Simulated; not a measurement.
## PtS: the effect of functional

PtS:

```
Pt S
1.0
     3.51760    0.00000    0.00000
     0.00000    3.51760    0.00000
     0.00000    0.00000    6.15680
Pt S
2 2
Direct
  0.00000 0.50000 0.00000
  0.50000 0.00000 0.50000
  0.00000 0.00000 0.25000
  0.00000 0.00000 0.75000
```

The cell comes from a database or a generator and needn't be the stable form of this composition.

The cell isn't the ideal one: volume scaled by 1.02.

Alike in all runs:

| Quantity | Value |
| --- | --- |
| Program | unnamed code |
| Task | single point |
| Potentials or basis | all-electron LAPW, scalar-relativistic |
| Basis error allowed | 0.002 eV/atom |
| k mesh | 8 × 8 × 5 |
| Occupations | fermi-dirac, width 0.05 eV |
| Spin | no spin polarisation |

Task: One run gave: gap on the mesh 0.32 eV; pressure -8.6 GPa. Which functional did it use?
A. LDA
B. PBEsol
C. r2SCAN

Result: A.

```tsv
functional	cutoff	gap on the mesh (eV)	pressure (GPa)
LDA	277 eV (chosen from the basis error)	0.32	-8.6
PBEsol	276 eV (chosen from the basis error)	0.36	-5.7
r2SCAN	276 eV (chosen from the basis error)	0.72	-2.9
```

Caveats: spin-orbit coupling is left out, which moves the levels of the heavy elements; an odd mesh through Γ misses points on the zone boundary, where band edges often lie.

Wall-clock times with 4 atoms in the input: LDA single point, 26 s; PBEsol single point, 28 s; r2SCAN single point, 30 s. They ran on 2 threads of Arm Neoverse V2. The times give a sense of scale, and aren't a controlled comparison. The hosts were shared with other jobs. The program was a development build.
